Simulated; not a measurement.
A first try at a convergence test of the plane-wave cutoff of GdZn, space group Pm-3m, using the program's Python interface.

`gdzn.py`:
```python
"""Convergence of GdZn with the plane-wave cutoff."""

import dft
import pandas as pd

system = (
    dft.Lattice.cubic(3.618)
    .space_group(221)
    .atom("Gd", (0.0, 0.0, 0.0))
    .atom("Zn", (0.5, 0.5, 0.5))
    .moments(Gd=9.1)
)

calc = (
    system.calculation()
    .kpoints(4, 4, 4, spacing=0.3)
    .spin("collinear")
    .functional(dft.Functional.PBESOL)
    .occupations("Gaussian")
)

rows = []
for value in [250, 300, 350, 400]:
    data = calc.basis(value).run().report
    rows.append((value, data["free_energy_ev"] / len(data["lattice"]["sites"]), data["n_iterations"], data["magnetization_mub"], data["n_pw"]))

table = pd.DataFrame(rows, columns=["cutoff (eV)", "F/atom (eV)", "iterations", "moment (muB)", "plane waves"])
print(table.round(5).to_string(index=False))

# the last row is the reference
for row in rows[:-1]:
    shift = 1000 * (row[1] - rows[-1][1])
    print(f"{row[0]}: {shift:+.2f} meV/atom" + ("  (within 2 meV)" if abs(shift) < 2 else ""))
```

```console
$ python gdzn.py
Traceback (most recent call last):
  File "gdzn.py", line 16, in <module>
    .kpoints(4, 4, 4, spacing=0.3)
     ~~~~~~~^^^^^^^^^^^^^^^^^^^^^^
  ...
dft.errors.InputError: .kpoints(mesh=…, spacing=…): a call gives one of these, and each replaces what the others stated  [kpoints.mp_grid]
```
(Library frames cut from the traceback.)

What is wrong, and how is it mended?

The fault: mesh divisions and a spacing exclude each other. Mended:

```diff
--- before
+++ after
@@ -15,3 +15,3 @@
     system.calculation()
-    .kpoints(4, 4, 4, spacing=0.3)
+    .kpoints(spacing=0.24)
     .spin("collinear")
```

With that change:

Running `python gdzn.py` prints:
```text
DeckWarning: basis.ecutwfc = 250 eV is below the records' recommended 420 eV, and the density's cutoff is lower with it unless basis.ecutrho_ratio is high enough to keep the records' density cutoff: compare with a run at a higher cutoff
DeckWarning: where an SCF of this run starts from atoms to list the orders of its open shells, Gd (site 0, from 0) starts with 6.64 μB on its 4f shell and 0.64 μB on its 5d shell, in the place of the 9.10 μB that the deck gives it: its open shells can hold no [...]
DeckWarning: basis.ecutwfc = 300 eV is below the records' recommended 420 eV, and the density's cutoff is lower with it unless basis.ecutrho_ratio is high enough to keep the records' density cutoff: compare with a run at a higher cutoff
DeckWarning: basis.ecutwfc = 350 eV is below the records' recommended 420 eV, and the density's cutoff is lower with it unless basis.ecutrho_ratio is high enough to keep the records' density cutoff: compare with a run at a higher cutoff
DeckWarning: basis.ecutwfc = 400 eV is below the records' recommended 420 eV, and the density's cutoff is lower with it unless basis.ecutrho_ratio is high enough to keep the records' density cutoff: compare with a run at a higher cutoff
 cutoff (eV)  F/atom (eV)  iterations  moment (muB)  plane waves
         250  -6253.12585          11       7.01061          437
         300  -6254.59579          11       7.36592          587
         350  -6254.75612          10       7.41419          739
         400  -6254.76621          10       7.41897          847
250: +1640.35 meV/atom
300: +170.42 meV/atom
350: +10.08 meV/atom
```
(Warnings from the package without file and line, shortened.)

What to keep in mind:
- Open f shells: without a Hubbard U, without spin-orbit coupling; the state reached hangs on the start and needn't be the lowest.
- The starting cell is as deposited in a crystallographic database; the results hold for this polymorph, which needn't be the stable one.
- Shifts are counted from the last row, which is itself no proven limit.
- Timing: 22 s on 1 thread of Arm Neoverse V1, with other jobs on the host, peak memory 0.52 GiB.
